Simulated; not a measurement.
**ZnIr: enthalpy under pressure, worked through**

Method: DFT PBE, scalar-relativistic, plane waves, PAW. Run with 420 eV cutoff, 18×18×10 k-mesh, Gaussian smearing of 0.10 eV, no spin polarisation.

The relaxed crystal:

```yaml
crystal:
  lattice:
    - [2.79483, 0.00000, 0.00000]
    - [-1.39741, 2.42039, 0.00000]
    - [0.00000, 0.00000, 4.20526]
  atoms:
    - { symbol: Zn, position: [0.66667, 0.33333, 0.50000] }
    - { symbol: Ir, position: [0.00000, 0.00000, 0.00000] }
```

Cell and atoms were relaxed at each target pressure within the start's symmetry (P-6m2), at zero temperature; other phases can be more stable under pressure. H = E + PV with P the target; E is the free energy at the smearing used, whose derivative the pressure is, per atom and counted from zero pressure.

Spin–orbit coupling is left out, which can shift energies with elements as heavy as these.

| P (GPa) | V (Å³/atom) | E − E0 (meV) | H − H0 (meV) |
| --- | --- | --- | --- |
| 0 | 14.223 | 0.0 | 0.0 |
| 2 | 14.091 | 0.8 | 176.7 |
| 5 | 13.909 | 4.8 | 438.8 |
| 10 | 13.629 | 17.8 | 868.4 |
| 20 | 13.154 | 61.7 | 1703.7 |
| 40 | 12.420 | 196.8 | 3297.5 |

Task: Thermodynamics gives dH/dP = V along a relaxed path. Integrate V over P by the trapezoid rule and compare with the computed enthalpies.

Result: With 1 eV/Å³ = 160.22 GPa, each step adds the mean volume times ΔP / 160.22:
```
P (GPa)  ∫V dP (meV) H − H0 (meV) difference (meV)
      2        176.7         176.7               0.0
      5        438.9         438.8               0.0
     10        868.5         868.4               0.2
     20       1704.4        1703.7               0.7
     40       3300.5        3297.5               3.0
```

V(P) curves upward, so the trapezoid rule runs high; integrating a smooth curve through the same points puts that excess at about 3.0 meV at 40 GPa, against the 3.0 meV found.

Task: At 40 GPa, how much of the enthalpy change is stored energy and how much is the PV term?

Result: E rises by 197 meV/atom and PV is 40 × 12.420 / 160.22 = 3101 meV/atom, so PV makes 94 % of ΔH. So between rival structures at high pressure a small difference in volume can outweigh the difference in energy: 1 % of this volume is worth 31.0 meV/atom at this pressure.

Task: What bulk modulus do the lowest pressures give?

Result: From the pressures that the runs reached, -2.01 GPa (14.362 Å³) and 2.01 GPa (14.091 Å³), B = −ΔP/Δln V = 4.02 / 0.0191 = 210 GPa, a mean over that range.

Timing: 7 of the runs behind this (inputs of 2 atoms) took 34 to 67 s of wall time each (median 45 s), on one thread (processor not recorded). Among them: PBE cell relaxation, 67 s. The program was a development build.
